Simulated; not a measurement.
**ScCuO$_{2}$: reading a single point**

```
Cu Sc O
1.0
     3.22171    0.00000    0.00000
    -1.61085    2.79008    0.00000
     0.00000    0.00000   11.37360
Cu Sc O
2 2 4
Direct
  0.33330 0.66670 0.25000
  0.66660 0.33330 0.75000
  0.00000 0.00000 0.00000
  0.00000 0.00000 0.50000
  0.33330 0.66670 0.08984
  0.66660 0.33330 0.58984
  0.33330 0.66670 0.41016
  0.66670 0.33340 0.91016
```

Method: r2SCAN, no spin polarisation; PAW, plane waves to 500 eV, 9×9×3 Γ-centred mesh, fermi-dirac occupations (width 0.1 eV), atoms fixed.

**Question.** Which element gives electrons and which takes them?

**Answer.** Bader charges in e: Sc +2.10, Cu +0.58, O -1.34. In the mean Sc gives up most and O takes most.

**Question.** Describe some of the short contacts.

**Answer.** Cu–O at 1.82 Å: least valence density 0.86 e/Å³ and ELF 0.23 there. Sc–O at 2.12 Å: least valence density 0.48 e/Å³ and ELF 0.15 there. Both are smooth PAW fields, read partly inside the augmentation spheres.

**Question.** Which atom feels the largest force, and which way?

**Answer.** The largest is on O6 (and as large on other atoms): 0.10 eV/Å, components (0.00, 0.00, -0.10). It makes 180° with the line to a nearest neighbour, Cu2 at 1.82 Å, pointing away from it.

**Question.** Metal or insulator? Give the gap.

**Answer.** The gap is 2.56 eV, indirect (the least direct gap found is 2.56 eV).

**Question.** Is the cell too large or too small?

**Answer.** The pressure is -0.9 GPa (compression positive), so with the atoms held at these fractions the cell would first shrink.

Origin: a database entry at a rescaled volume.

Cost: the run behind this (8 atoms in its input) took 86 s of wall time on one thread (processor not recorded). The program was a development build.
